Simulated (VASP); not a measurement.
Crystal: AlAs.

```
As Al
1.0
     0.00000    2.83040    2.83040
     2.83040    0.00000    2.83040
     2.83040    2.83040    0.00000
As Al
1 1
Direct
  0.75000 0.75000 0.75000
  0.00000 0.00000 0.00000
```

Base run:

| Quantity | Value |
| --- | --- |
| Program | VASP 6.6.1 |
| Functional | HSE03 |
| Potentials or basis | VASP PAW PBE potentials, release 64 (As, Al) |
| Cutoff | 520 eV |
| k mesh | 6 × 6 × 6 |
| Occupations | gaussian, width 0.02 eV |
| Spin | no spin polarisation |

Its results: band gap on the k mesh 1.93 eV, indirect (least direct gap 2.76 eV); pressure 0.9 GPa.

**Question.** The run is repeated on the same cell with these changes: functional from HSE03 to HSE06. What comes out?

**Answer.** Band gap on the k mesh 2.10 eV, indirect (least direct gap 2.95 eV); pressure 0.7 GPa.

Caveats: the PAW data sets were made with another functional, which shifts forces and pressure a little.

Wall time of the runs with 2 atoms in the input: HSE03 band structure, 12 min; HSE06 band structure, 12 min. They ran on 4 MPI ranks of Intel Xeon Platinum 8488C (Sapphire Rapids). The times give a sense of scale, and aren't a controlled comparison. The hosts were shared, so the times are rough.
